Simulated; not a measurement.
# CrB4 (Immm): further runs, part 3 of 3

The steps go on from the part before.

## Step 5: Density of states, r2SCAN+U, collinear spin, ferromagnetic start

The input, input.yaml:

```yaml
crystal:
  lattice:
    - [-1.43585, 2.3741, 2.7428]
    - [1.43585, -2.3741, 2.7428]
    - [1.43585, 2.3741, -2.7428]
  atoms:
    - { symbol: Cr, position: [0.0, 0.0, 0.0], spin: 3.0 }
    - { symbol: B, position: [0.5374, 0.3441, 0.1933] }
    - { symbol: B, position: [0.4626, 0.6559, 0.8067] }
    - { symbol: B, position: [0.8492, 0.6559, 0.1933] }
    - { symbol: B, position: [0.1508, 0.3441, 0.8067] }
hamiltonian:
  xc: r2scan
  pseudopotentials: { kind: paw }
  hubbard: { sites: [{ species: Cr, l: d, u_eff: 6.0 }] }
magnetization:
  spin_polarized: true
kpoints:
  mp_grid: { grid: [8, 8, 8] }
scf:
  occupations: { method: fermi_dirac, width: 0.05 }
  n_extra_bands: 12
output:
  forces: true
  stress: true
  eigenvalues: true
  dos: { projected: false, de: 0.05, nscf_kmesh: { grid: [12, 12, 12] } }
```

Potentials or basis: built-in PAW.

Launch:

```bash
$ dft run input.yaml --threads 2 --pin off --max-ram 5632MiB --backend cpu --events-out ev --progress --plain --runs-dir out
```

Standard output:

```text
Warning: RAYON_NUM_THREADS=2 ignored (pool sized by the plan → 2); use --threads N
Cr: projections on atomic orbitals take those of the free atom [Ne] 3s2 3p6 3d5 4s1, of charge +0.00 (hamiltonian.pseudopotentials.projection_atoms); the dataset's partial waves leave at most 7.0e-7 of an orbital's norm unspanned inside its sphere
B: projections on atomic orbitals take those of the free atom [He] 2s2 2p1, of charge +0.00 (hamiltonian.pseudopotentials.projection_atoms); the dataset's partial waves leave at most 3.0e-9 of an orbital's norm unspanned inside its sphere
scf.n_extra_bands = 12 over 13 filled bands (N_el = 26.0): the run solves 25 bands
Engine: dft, aarch64-unknown-linux-gnu
Pseudopotentials: kind: paw
Pseudopotential: Cr, paw, valence charge 14, recommended cutoff 500 eV (meta_gga), Cr.paw
Pseudopotential: B, paw, valence charge 3, recommended cutoff 500 eV (meta_gga), B.paw
Functional definition: r2SCAN
  parameter k0 = 0.174
  parameter k1 = 0.065
  parameter a1 = 4.9479
  exchange = r2scan_x(k0 = k0, k1 = k1, a1 = a1)
  correlation = r2scan_c
Crystal: 5 atoms, lattice volume = 37.399 Å³
Basis set: ecut = 500 eV, 947 PW (Γ), exchange–correlation on 120×120×120 points (64 copies of the dense FFT grid, shifted against one another)
Bands: 25, of which v1, the nominal top of the filled ones, is band 13 counted from 1 (12 counted from 0)
Symmetry: 8 space group operations
Space group: Immm (ITA 71), of the structure as read, at distance tolerance 3.3e-5 Å
Magnetic group: BNS 71.533 (UNI 631), of the structure as read, at distance tolerance 3.3e-5 Å
k-points: 95 of 512
Non-local potential: Cr, projectors of the file, l = 0: 3, l = 1: 2, l = 2: 3, l = 3: 1
Non-local potential: B, projectors of the file, l = 0: 2, l = 1: 2, l = 2: 1
PAW form: soft (Blöchl's): semilocal exchange-correlation on the pseudo side does not see the compensation charge
PAW frozen core: Cr, regenerated for the run's functional (the file was generated under x = pbe(κ = 0.804, μ = 0.2195149727645171), c = pbe(β = 0.06672455060314922))
PAW frozen core: B, regenerated for the run's functional (the file was generated under x = pbe(κ = 0.804, μ = 0.2195149727645171), c = pbe(β = 0.06672455060314922))
PAW one-centre angular grid: Cr, 590 points (default); XC on 160 Gauss nodes
PAW one-centre angular grid: B, 302 points (default); XC on 160 Gauss nodes
Initial density: superposition of atomic densities (chi_scale 0.1, normalization cell)
Starting moments: Σ|m| = 3 μB on 1 of 5 sites
Initial wavefunctions: pseudopotential atomic-orbital guess
Functional: x = r2scan, c = r2scan; τ floored in thin density (d = 2e-4 eV/Å³)
SCF iter   1: F=—  HF=-4007.262853 eV  |F-HF|=—  |Δ(HF+E_count)|=         —  Δρ=1.82e-1 (↑1.82e-1 ↓7.56e-2)  dr2=2.74e1  dr2_τ=3.73e-1  dr2_m=1.75e0  M=1.801 μB ∫|m|=2.515 μB  β_m=0.30  ethr=3.10e-3  ⟨swp⟩=5.9  Hψ=21368  notcnv=0  defer=9
preconditioner: auto → Kerker (q_TF=auto, 2.568 Å⁻¹)  [metal: Δε(μ)=0.044 eV  Ē_g=14.907 eV  σ=0.050 eV  W_gap=0.21  n_scr=14 (ndim 8)  ℏωp=25.8 eV  f_vac=0.000  D(μ)=1.11/eV (n_scr^D=6)]
spin=Collinear: Kerker preconditioning applied to the charge; magnetization (m = ρ↑ − ρ↓) channel mixes plain (no charge-response kernel on spin).
SCF iter   2: F=—  HF=-4003.862129 eV  |F-HF|=—  |Δ(HF+E_count)|=    3.40e0  Δρ=4.91e-2 (↑4.14e-2 ↓4.91e-2)  dr2=3.22e0  dr2_τ=1.41e-2  dr2_m=1.39e-1  M=2.121 μB ∫|m|=3.287 μB  β_m=1.00  ethr=3.10e-3  ⟨swp⟩=3.0  Hψ=11527  notcnv=0  defer=816  κ⁻¹=1.0e0(r=1)
[... 13 lines left out ...]
SCF iter  14: F=—  HF=-4004.024345 eV  |F-HF|=—  |Δ(HF+E_count)|=   2.58e-4  Δρ=1.10e-4 (↑1.10e-4 ↓9.33e-5)  dr2=3.84e-6  dr2_τ=2.51e-7  dr2_m=2.02e-6  M=2.094 μB ∫|m|=3.719 μB  β_m=1.20  ethr=4.74e-8  ⟨swp⟩=2.3  Hψ=6692  notcnv=0  defer=790  κ⁻¹=3.7e-4(r=5)
SCF iter  15: F=—  HF=-4004.024370 eV  |F-HF|=—  |Δ(HF+E_count)|=   2.47e-5  Δρ=7.21e-5 (↑7.21e-5 ↓5.81e-5)  dr2=1.79e-6  dr2_τ=6.92e-8  dr2_m=7.92e-7  M=2.093 μB ∫|m|=3.716 μB  β_m=1.20  ethr=1.48e-8  ⟨swp⟩=2.0  Hψ=6440  notcnv=0  defer=790  κ⁻¹=2.0e-4(r=6)
SCF iter  16: F=—  HF=-4004.024397 eV  |F-HF|=—  |Δ(HF+E_count)|=   2.78e-5  Δρ=3.71e-5 (↑3.37e-5 ↓3.71e-5)  dr2=3.26e-6  dr2_τ=8.83e-9  dr2_m=1.46e-8  M=2.091 μB ∫|m|=3.709 μB  β_m=1.20  ethr=6.89e-9  ⟨swp⟩=2.4  Hψ=6695  notcnv=0  defer=790  κ⁻¹=3.2e-5(r=7)
SCF iter  17: F=—  HF=-4004.024400 eV  |F-HF|=—  |Δ(HF+E_count)|=   2.57e-6  Δρ=1.83e-5 (↑1.54e-5 ↓1.83e-5)  dr2=4.93e-7  dr2_τ=4.12e-9  dr2_m=1.59e-8  M=2.090 μB ∫|m|=3.708 μB  β_m=1.20  ethr=6.89e-9  ⟨swp⟩=2.0  Hψ=6490  notcnv=0  defer=790  κ⁻¹=1.9e-5(r=8)
SCF iter  18: F=—  HF=-4004.024400 eV  |F-HF|=—  |Δ(HF+E_count)|=   3.85e-7  Δρ=2.20e-5 (↑2.20e-5 ↓9.69e-6)  dr2=2.74e-7  dr2_τ=3.89e-9  dr2_m=2.09e-8  M=2.090 μB ∫|m|=3.707 μB  β_m=1.20  ethr=1.90e-9  ⟨swp⟩=2.0  Hψ=6391  notcnv=0  defer=790  κ⁻¹=1.5e-5(r=8)
SCF iter  19: F=—  HF=-4004.024401 eV  |F-HF|=—  |Δ(HF+E_count)|=   2.56e-7  Δρ=1.18e-5 (↑1.18e-5 ↓6.44e-6)  dr2=9.56e-8  dr2_τ=1.44e-9  dr2_m=3.47e-9  M=2.090 μB ∫|m|=3.707 μB  β_m=1.20  ethr=3.85e-10  ⟨swp⟩=8.2  Hψ=22671  notcnv=0  κ⁻¹=1.8e-4(r=8)
SCF iter  20: F=-4004.024401 eV  HF=-4004.024401 eV  |F-HF|=2.70e-10  |Δ(HF+E_count)|=   8.63e-8  Δρ=2.77e-6 (↑2.77e-6 ↓2.25e-6)  dr2=7.43e-9  dr2_τ=6.34e-11  dr2_m=3.98e-10  M=2.090 μB ∫|m|=3.707 μB  ethr=3.68e-10  ⟨swp⟩=4.1  Hψ=15260  notcnv=0
SCF 1 converged in 20 iterations: F = -4004.024401 eV  dr2 = 7.43e-9
this state was not tested for a lower state beside it, because the mixer in use, unlike msr1, does not test its closes by its own steps (another_mixer; see scf.mixing.algorithm and scf.lower_state_search)
NSCF: frozen V_eff on 280 k-points
SCF converged after 20 iterations
Magnetization: 2.0899 μB (14.0449 up, 11.9551 down)
Absolute magnetization: 3.7066 μB (∫|ρ↑−ρ↓|, with the PAW one-centre terms)
Spin contamination: 0.4842 ħ² per cell (⟨S²⟩ above its minimum at these occupations)
Per-site moments (μB) at R_I (Å): [(2.4169388448691453, 0.8658001840691097), (-0.11523621269943721, 0.705544158), (-0.11523621269943723, 0.705544158), (-0.11523621269943744, 0.705544158), (-0.11523621269943739, 0.705544158)]
Free energy (F): -4004.024401 eV
Harris-Foulkes:  -4004.024401 eV  (|F-HF|=2.70e-10)
Internal energy: -4004.016067 eV  (E = F + TS)
E sigma→0 (E₀):  -4004.020234 eV
Entropy (-TS):   -0.008334 eV (-1.667 meV/atom)
Fermi energy:    14.606333 eV
--- Per-component energies (eV) ---
  E_band       = -168.453544
  E_kinetic    = 546.566011
  E_local      = -1802.613635  (includes V_loc(G=0)·N_el)
  E_nonlocal   = 127.894448
  E_hartree    = 788.357853
  E_xc         = -265.873223
  E_vxc        = -368.858811  (∫ρ·V_xc dr)
  E_hubbard    = 4.496221  (on-site DFT+U / exact-exchange correction)
  E_vhub       = -5.714379  (the Hubbard potential's part of the band-sum identity)
  E_paw        = -1526.249723  (= ΣΔE_a)
  E_vpaw       = -262.905178  (= ΣTr[D̂ρ^β])
  E_aug_tail   = 0.000214  (compensation charges beyond the density's cutoff)
  E_vtau       = 20.459090  (kinetic-family band-sum trace: ∫τ·v_τ [+ j·A + Jᵃ·Aᵃ] dr)
  E_ewald      = -1876.248138
  E_core_change = -0.346096  (= ΣΔE_core)
  E_smearing   = -0.008334  (= −TS)
  E_closure    = 0.000000  (closes the sum)
  Σ components = -4004.024401   (vs F -4004.024401, Δ=0.00e0)
--- Forces (eV/Å), atoms counted from 1 ---
  atom   1  Cr    -0.00000000    -0.00000000     0.00000000
  atom   2  B      0.00000000    -0.27650141    -1.02969542
  atom   3  B     -0.00000000     0.27650141     1.02969542
  atom   4  B     -0.00000000    -0.27650141     1.02969542
  atom   5  B      0.00000000     0.27650141    -1.02969542
  max |Σ_I F_I| component: 4.44e-16 eV/Å
--- Stress (GPa, compression-positive) ---
       34.976410       0.000000       0.000000
        0.000000      22.288617      -0.000000
        0.000000      -0.000000       7.662239
  P = ⅓ Tr σ = 21.6424 GPa (216.424 kbar)
--- Band table (eV; the first three rows and the last of 190) ---
  k-point 0 ↑: bands = ["-62.2451", "-32.4622", "-32.4532", "-32.4157", "-1.6308", "4.8941", "6.4892", "7.3992", "7.7336", "8.6137", "8.6606", "9.9539", "10.0425", "15.7438", "16.8155", "17.6535", "17.8811", "18.1707", "18.8590", "20.5815", "21.7483", "24.7004", "25.4585", "27.3944", "29.7286"]
  k-point 1 ↑: bands = ["-62.2416", "-32.4596", "-32.4515", "-32.4422", "-1.2927", "4.8958", "6.3565", "7.1409", "7.9964", "8.0948", "9.2230", "9.6947", "10.2977", "15.3848", "15.9105", "16.4693", "16.9326", "18.6870", "19.5389", "20.7818", "23.4906", "24.7933", "25.8145", "28.1195", "29.0759"]
  k-point 2 ↑: bands = ["-62.2350", "-32.5047", "-32.4534", "-32.4472", "-0.3294", "4.9179", "5.6718", "7.4095", "7.5891", "8.2580", "9.3013", "9.6918", "9.9895", "14.2716", "14.3293", "15.6853", "16.8024", "18.9230", "20.4275", "20.9229", "24.6280", "26.1788", "26.7052", "28.4160", "28.7855"]
  k-point 94 ↓: bands = ["-58.5864", "-29.0615", "-28.9608", "-28.3673", "2.1318", "2.1408", "3.4390", "5.3699", "11.1611", "13.5659", "13.9155", "14.3795", "15.4666", "16.6255", "16.6970", "18.2969", "18.4043", "23.1955", "23.4785", "24.5815", "24.5972", "25.2351", "26.6808", "27.4008", "27.9278"]
Occupation matrices written to <dir>
```

Wall time 38 s (2 threads of Arm Neoverse V2, shared host); peak memory 0.74 GiB.

Results:

```yaml
Free_energy: -4004.0244 eV
Pressure: 21.6 GPa
Largest_force: 1.066 eV/Å
Band_gap_on_the_k_mesh: none (metal or under the smearing width)
Net_moment: 2.09 μB per cell
Absolute_moment: 3.71 μB per cell
Site_moments: Cr +2.42; B -0.12 μB
Density_of_states_at_the_Fermi_level: 0.92 states/eV per cell
```

Forces in eV/Å, atoms in the order of the input:
```
Cr   0.000  0.000  0.000
B    0.000 -0.277 -1.030
B    0.000  0.277  1.030
B    0.000 -0.277  1.030
B    0.000  0.277 -1.030
```

Levels at points of the mesh, in eV from the Fermi level:
Spin up:
```csv
k point,band 12,band 13,band 14,band 15,band 16,band 17
"(0.00, 0.00, 0.00)",-4.65,-4.56,1.14,2.21,3.05,3.27
"(0.00, 0.00, -0.50)",-5.18,-4.04,-2.88,0.33,0.57,3.23
"(0.00, -0.50, 0.00)",-5.92,-4.69,-3.30,0.64,1.16,1.85
"(0.00, -0.50, -0.50)",-3.90,-3.70,-0.46,0.14,1.97,2.66
"(-0.50, -0.50, -0.50)",-3.43,-3.28,-3.13,-0.55,2.62,2.89
```
Spin down:
```tsv
k point	band 10	band 11	band 12	band 13	band 14	band 15
(0.00, 0.00, 0.00)	-4.67	-2.46	-1.86	2.85	3.30	4.19
(0.00, 0.00, -0.50)	-5.73	-4.85	-0.24	0.05	1.31	4.04
(0.00, -0.50, 0.00)	-4.87	-4.86	-4.31	-0.04	3.72	4.47
(0.00, -0.50, -0.50)	-3.42	-3.07	-0.82	0.49	2.53	4.25
(-0.50, -0.50, -0.50)	-1.04	-0.69	-0.23	0.86	2.02	2.09
```

States per cell in windows of 1 eV (zero at the Fermi level; states under -8 eV left out):
```
from (eV)    up  down
     -8.0  0.96  0.54
     -7.0  1.13  0.70
     -6.0  1.58  0.89
     -5.0  1.43  1.13
     -4.0  0.70  0.78
     -3.0  0.33  0.53
     -2.0  0.21  0.33
     -1.0  0.30  0.15
      0.0  1.10  0.61
      1.0  1.18  0.56
      2.0  0.63  0.84
      3.0  0.05  1.06
      4.0  0.33  1.31
      5.0  0.65  0.88
      6.0  0.69  1.04
      7.0  0.87  0.89
```

Eigenvalues of the final occupation matrices:
```csv
site,spin,trace,eigenvalues
site 1,1,3.91,0.61 0.63 0.79 0.90 0.98
site 1,2,0.99,0.05 0.12 0.25 0.27 0.30
```

Caveat: the magnetic or orbital state may not be the lowest; a cell with one magnetic atom can't hold antiferromagnetic order, which such compounds often take; the PAW data sets come from PBE, with cores solved anew for the run's functional, which leaves a small shift of forces and pressure; the U is typed as a test and isn't derived for this compound; forces of over 1 eV/Å show positions far from the minimum, so gaps and moduli don't describe the material at rest. The state reached can hang on the start; a lower one may exist.

## Step 6: Overview

| U | gap on the mesh (eV) | pressure (GPa) | moment (μB) | largest force (eV/Å) |
| --- | --- | --- | --- | --- |
| Cr d U = 3 eV | none | 9.1 | 1.51 | 0.73 |
| Cr d U = 4 eV | none | 12.2 | 1.65 | 0.79 |
| Cr d U = 5 eV | none | 15.8 | 1.80 | 0.89 |
| Cr d U = 6 eV | none | 21.6 | 2.09 | 1.07 |

Alike in all rows: task density of states; level r2SCAN+U; potentials or basis built-in PAW; spin collinear, ferromagnetic start; cell as given; k mesh 8 × 8 × 8; cutoff (eV) 500; smearing fermi-dirac 0.05 eV.

Every run on the cell as given and a fine mesh finds a metal.

Caveats: the magnetic or orbital state may not be the lowest; a cell with one magnetic atom can't hold antiferromagnetic order, which such compounds often take; the PAW data sets come from PBE, with cores solved anew for the run's functional, which leaves a small shift of forces and pressure; the U is typed as a test and isn't derived for this compound; forces of over 1 eV/Å show positions far from the minimum, so gaps and moduli don't describe the material at rest (some runs).

Total energies depend on the potentials used, so only differences within one code and one set of settings carry meaning.
